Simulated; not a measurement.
A plane-wave DFT run (scalar-relativistic PAW potentials unless the input names others): input and command.

```yaml
crystal:
  lattice:
    - [2.7023482493, 0.0, 0.0]
    - [-1.3511741246, 2.3403022337, 0.0]
    - [0.0, 0.0, 32.0638620857]
  atoms:
    - { symbol: Ru, position: [0.6666666667, 0.3333333333, 0.2339081917] }
    - { symbol: Ru, position: [0.3333333333, 0.6666666667, 0.3004311438] }
    - { symbol: Ru, position: [0.6666666667, 0.3333333333, 0.3669540959] }
    - { symbol: Ru, position: [0.3333333333, 0.6666666667, 0.4334770479] }
    - { symbol: Ru, position: [0.6666666667, 0.3333333333, 0.5] }
    - { symbol: Ru, position: [0.3333333333, 0.6666666667, 0.5665229521] }
    - { symbol: Ru, position: [0.6666666667, 0.3333333333, 0.6330459041] }
    - { symbol: Ru, position: [0.3333333333, 0.6666666667, 0.6995688562] }
    - { symbol: Ru, position: [0.6666666667, 0.3333333333, 0.7660918083] }
basis:
  ecutwfc: 500
kpoints:
  mp_grid: { grid: [15, 15, 1] }
hamiltonian:
  xc: r2scan
scf:
  occupations: { method: gaussian, width: 0.1 }
  max_iter: 2.5
output:
  forces: true
  eigenvalues: true
  stress: true
efield:
  axis: 3
  dipole_correction: true
  ramp_width: 0.04
```

```bash
dft run input.yaml --threads 2 --pin off --max-ram 5120MiB --backend cpu --events-out ev --progress --plain --runs-dir out
```

Question: What is wrong with this input?

Answer: The program refuses it, because of a value of the wrong type (scf.max_iter: not typed → 2.5). Without that key it is accepted.

Abridged log:
```
Error: YAML parse error: error: line 24 column 13: invalid u64
  --> <input>:24:13
   |
22 | scf:
23 |   occupations: { method: gaussian, width: 0.1 }
24 |   max_iter: 2.5
   |             ^ invalid u64
25 | output:
26 |   forces: true
   |
```